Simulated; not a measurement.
W3N4: enthalpy under pressure, worked through

These are results of DFT PBEsol, scalar-relativistic, plane waves, PAW, not measurements. Settings: 420 eV cutoff, 8×8×8 k-mesh, Gaussian smearing of 0.10 eV, no spin polarisation.

Reference structure (relaxed):

```
CELL_PARAMETERS angstrom
4.17987 0.00000 0.00000
0.00000 4.17987 0.00000
0.00000 0.00000 4.17987
ATOMIC_POSITIONS crystal
W 0.50000 0.50000 0.00000
W 0.00000 0.50000 0.50000
W 0.50000 0.00000 0.50000
N 0.50000 0.50000 0.50000
N 0.50000 0.00000 0.00000
N 0.00000 0.50000 0.00000
N 0.00000 0.00000 0.50000
```

Cell and atoms were relaxed at each target pressure within the start's symmetry (Pm-3m), at zero temperature; other phases can be more stable under pressure. H = E + PV with P the target; E is the free energy at the smearing used, whose derivative the pressure is, per atom and counted from zero pressure.

Spin–orbit coupling is left out, which can shift energies with elements as heavy as these.

| P (GPa) | V (Å³/atom) | E − E0 (meV) | H − H0 (meV) |
| --- | --- | --- | --- |
| 0 | 10.433 | 0.0 | 0.0 |
| 3 | 10.349 | 0.8 | 194.5 |
| 8 | 10.222 | 5.1 | 515.5 |
| 15 | 10.055 | 17.0 | 958.3 |
| 30 | 9.737 | 61.1 | 1884.4 |

Q: Thermodynamics gives dH/dP = V along a relaxed path. Integrate V over P by the trapezoid rule and compare with the computed enthalpies.

A: With 1 eV/Å³ = 160.22 GPa, each step adds the mean volume times ΔP / 160.22:
```csv
P (GPa),∫V dP (meV),H − H0 (meV),difference (meV)
3,194.6,194.5,0.0
8,515.5,515.5,0.0
15,958.5,958.3,0.1
30,1885.0,1884.4,0.6
```

V(P) curves upward, so the trapezoid rule runs high; integrating a smooth curve through the same points (P as a polynomial of degree 4 in ln V) puts that excess at about 0.7 meV at 30 GPa, against the 0.6 meV found.

Q: At 30 GPa, how much of the enthalpy change is stored energy and how much is the PV term?

A: E rises by 61 meV/atom and PV is 30 × 9.737 / 160.22 = 1823 meV/atom, so PV makes 97 % of ΔH. So between rival structures at high pressure a small difference in volume can outweigh the difference in energy: 1 % of this volume is worth 18.2 meV/atom at this pressure.

Q: What bulk modulus do the lowest pressures give?

A: From the pressures that the runs reached, -3.00 GPa (10.518 Å³) and 3.06 GPa (10.349 Å³), B = −ΔP/Δln V = 6.06 / 0.0162 = 373 GPa, a mean over that range.

Cost: 6 of the runs behind this (inputs of 7 atoms) needed 9.3 to 24 s of wall time each (median 12 s), on 2 threads of Arm Neoverse V1 or Intel Xeon Platinum 8375C (Ice Lake). Among them: PBEsol cell relaxation, 14 s. Launch command of the longest: `dft run input.yaml --threads 2 --pin off --max-ram 5120MiB --backend cpu --events-out ev --progress --plain --runs-dir out`. The hosts were shared, so the times are rough. The program was a development build.
